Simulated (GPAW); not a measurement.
Runs of GPAW 26.7.0 on TaC. The structure is cubic, space group Fm-3m (No. 225). Conventional cell: a = 4.446 Å, b = 4.446 Å, c = 4.446 Å, α = 90.00°, β = 90.00°, γ = 90.00°. Ta (site symmetry m-3m) has 6 C at 2.22 Å as nearest neighbours. C (site symmetry m-3m) has 6 Ta at 2.22 Å as nearest neighbours. 

```tsv
task	level	potentials or basis	spin	cell	k mesh	cutoff (eV)	hybrids on these orbitals	band path	band points	spin axis theta (degrees)	spin axis phi (degrees)	mesh quality	gap on the mesh (eV)	pressure (GPa)	V0 of scaled cells (Å³/atom)	B0 (GPa)
one-shot levels on a semilocal density	LDA	the program's PAW data sets (release 1.2.1) made for this functional, pw	off	as given	6 × 6 × 6	600	["HSE06", "PBE0", "EXX"]	-	-	-	-	coarse	none	-8.3	-	-
band structure	PBE	GPAW PAW data sets (gpaw-data 1.2.1), pw	SOC, no magnetisation	as given	8 × 8 × 8	800	-	GXWKGLUWLK,UX	80	90	45	not flagged	-	7.4	-	-
equation of state	PBE+D3(BJ)	GPAW PAW data sets (gpaw-data 1.2.1), pw	off	as given	8 × 8 × 8	800	-	-	-	-	-	not flagged	-	-	11.00	339
equation of state	BLYP+D3	PAW data sets generated in the run's folder for this functional, pw	off	as given	8 × 8 × 8	800	-	-	-	-	-	not flagged	-	-	11.10	325
equation of state	AM05	PAW data sets generated in the run's folder for this functional, pw	off	as given	8 × 8 × 8	800	-	-	-	-	-	not flagged	-	-	10.92	(b)
phonons	PBEsol	PAW data sets generated in the run's folder for this functional, pw	off	relaxed	10 × 10 × 10	680	-	-	-	-	-	not flagged	none	0.0	-	-
equation of state	LDA	the program's PAW data sets (release 1.2.1) made for this functional, other valence, pw	off	as given	8 × 8 × 8	800	-	-	-	-	-	not flagged	-	-	10.99	367
equation of state	LDA	the program's PAW data sets (release 1.2.1) made for this functional, pw	off	as given	8 × 8 × 8	800	-	-	-	-	-	not flagged	-	-	10.73	358
equation of state	PBEsol+D3	PAW data sets generated in the run's folder for this functional, pw	off	as given	8 × 8 × 8	800	-	-	-	-	-	not flagged	-	-	10.81	353
equation of state	PBE	JTH PAW 2.0, PBE, pw	off	as given	8 × 8 × 8	800	-	-	-	-	-	not flagged	-	-	(c)	314
band structure	r2SCAN	GPAW PAW data sets (gpaw-data 1.2.1), pw	SOC, no magnetisation	as given	8 × 8 × 8	800	-	GXWKGLUWLK,UX	100	0	0	not flagged	-	(a)	-	-
```

Alike in all rows: smearing fermi-dirac 0.05 eV.

Problem. Fill in the values left out.

Solution. (a) 4.2; (b) 346; (c) 11.25.

Caveats: some runs use coarse meshes; the cutoff is short for stress and forces, so pressures can be off by a GPa or more (some runs); spin-orbit coupling was added after a scalar SCF, so levels and gaps hold it while energy, forces, pressure and moments don't (some runs); this program's spin-orbit splittings come out too wide for heavy elements (some runs); one-shot exact exchange on a metal's smeared states is rough (some runs); the program truncates these outside data sets (some runs); the PAW data sets were made with another functional, which shifts forces and pressure a little (some runs).

A k mesh can miss the band edges, and rows without SOC leave out spin-orbit coupling on Ta.

A gap of «none» marks a metal or a gap under the smearing width.

Run times: 11 timed runs behind this needed 40 s to 18 min of wall time each (median 66 s), on one thread of various AMD EPYC, Arm Neoverse and Intel Xeon processors. For example: PBE band structure (2 atoms), 40 s; PBE+D3(BJ) equation of state (2 atoms), 56 s; PBE equation of state (2 atoms), 58 s; r2SCAN band structure (2 atoms), 66 s; PBEsol+D3 equation of state (2 atoms), 67 s; PBEsol phonon run, 1.8 min. Each time covers all that its run computed. The hosts were shared with other jobs.
